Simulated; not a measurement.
TiRh3: the effect of functional

Crystal: TiRh3.

```
CELL_PARAMETERS angstrom
3.82200 0.00000 0.00000
0.00000 3.82200 0.00000
0.00000 0.00000 3.82200
ATOMIC_POSITIONS crystal
Rh 0.50000 0.50000 0.00000
Rh 0.50000 0.00000 0.50000
Rh 0.00000 0.50000 0.50000
Ti 0.00000 0.00000 0.00000
```

Alike in all runs:

```yaml
Program: an electronic-structure code
Task: band structure
Potentials_or_basis: all-electron LAPW, scalar-relativistic
Cutoff: 254 eV (chosen from the basis error)
Basis_error_allowed: 0.002 eV/atom
k_mesh: 7 × 7 × 7
Occupations: fermi-dirac, width 0.05 eV
Spin: no spin polarisation
```

```tsv
functional	pressure (GPa)
PBEsol	?
LDA	-10.1
r2SCAN	-0.1
```

Task: What does the run with functional PBEsol give?

Result: Pressure -4.3 GPa.

Timing: 3 timed runs behind this (inputs of 4 atoms) took 20 to 28 s of wall time each, on 2 threads of AMD EPYC 7R43 (Zen 3). The hosts were shared, so the times are rough. The program was a development build.
